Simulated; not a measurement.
# Debugging a calculation of Mo₂N

Someone meant to compute Mo₂N with PBE, plane waves and PAW and wrote this input.

```yaml
crystal:
  lattice:
    - [-2.1, 2.1, 4.0]
    - [2.1, -2.1, 4.0]
    - [2.1, 2.1, -4.0]
  atoms:
    - { symbol: Mo, position: [0.258, 0.258, 0.0] }
    - { symbol: Mo, position: [0.008, 0.508, 0.5] }
    - { symbol: Mo, position: [0.492, 0.992, 0.5] }
    - { symbol: Mo, position: [0.742, 0.742, 0.0] }
    - { symbol: "N", position: [0.0, 0.0, 0.0] }
    - { symbol: "N", position: [0.75, 0.25, 0.5] }
basis:
  ecutwfc: 420
kpoints:
  mp_grid: { grid: [1, 1, 1] }
hamiltonian:
  xc: pbe
scf:
  occupations: { method: gaussian, width: 0.1 }
output:
  forces: true
  stress: true
  eigenvalues: true
```

Command:

```bash
dft run input.yaml --threads 1 --pin off --max-ram 2560MiB --backend cpu --events-out ev --progress --plain --runs-dir out
```

The program printed (HF is the Harris–Foulkes energy, dr2 the density residual in eV):

```text
Pseudopotential: Mo, paw, valence charge 14, recommended cutoff 420 eV (normal)
Pseudopotential: N, paw, valence charge 5, recommended cutoff 420 eV (normal)
Crystal: 6 atoms, lattice volume = 70.560 Å³
Basis set: ecut = 420 eV, 1345 PW (Γ), exchange–correlation on 72×72×72 points (8 copies of the dense FFT grid, shifted against one another)
Bands: 40, of which v1, the nominal top of the filled ones, is band 33 counted from 1 (32 counted from 0)
Symmetry: 16 space group operations
Space group: I41/amd (ITA 141), of the structure as read, at distance tolerance 4.1e-5 Å
k-points: 1
Initial density: superposition of atomic densities, corrected by the library's trained network
SCF iter   1: HF=-20586.272396 eV  Δρ=9.45e-2  dr2=6.95e0
SCF iter   2: HF=-20584.980048 eV  Δρ=2.71e-2  dr2=6.70e-1
SCF iter   3: HF=-20584.850652 eV  Δρ=2.37e-2  dr2=3.17e-1
SCF iter   4: HF=-20584.849784 eV  Δρ=3.46e-2  dr2=7.35e-1  recentre
   ...
SCF iter   8: HF=-20584.774638 eV  Δρ=3.48e-4  dr2=7.03e-5
SCF iter   9: HF=-20584.774629 eV  Δρ=9.16e-5  dr2=5.52e-6
SCF iter  10: F=-20584.774629 eV  HF=-20584.774629 eV  Δρ=7.48e-6  dr2=4.39e-8
SCF 1 converged in 10 iterations: F = -20584.774629 eV  dr2 = 4.39e-8
SCF converged after 10 iterations
Free energy (F): -20584.774629 eV
E sigma→0 (E₀):  -20584.643389 eV
Entropy (-TS):   -0.262480 eV (-43.747 meV/atom)
Fermi energy:    21.262874 eV
--- Forces (eV/Å), atoms counted from 1 ---
  atom   1  Mo     0.00000000     0.00000000     2.49356397
  atom   2  Mo    -0.00000000     0.00000000     2.49356397
  atom   3  Mo     0.00000000     0.00000000    -2.49356397
  atom   4  Mo    -0.00000000     0.00000000    -2.49356397
  atom   5  N      0.00000000     0.00000000     0.00000000
  atom   6  N     -0.00000000     0.00000000     0.00000000
--- Stress (GPa, compression-positive) ---
       21.954816       0.000000      -0.000000
        0.000000      21.954816       0.000000
        0.000000      -0.000000      26.314802
  P = ⅓ Tr σ = 23.4081 GPa (234.081 kbar)
```

Task: What is the cause?
A. One k-point for a metal
B. Two atoms' positions swapped
C. Starting moments far too small
D. A cutoff meant in rydberg typed as eV
E. An atom left out of the cell, with fixed occupations

Result: A. One point can't sample a Fermi surface. The cure is a converged mesh.

Fix:

```diff
 kpoints:
-  mp_grid: { grid: [1, 1, 1] }
+  mp_grid: { grid: [12, 12, 12] }
```

With the mended input the run converges and gives a pressure of 10.62 GPa, a largest force of 0.397 eV/Å, no gap. The faulty run's energy lay 1.50 eV per atom higher.

Time of the mended run: 37 s on 1 thread of Arm Neoverse V2 (shared host), peak memory 0.55 GiB.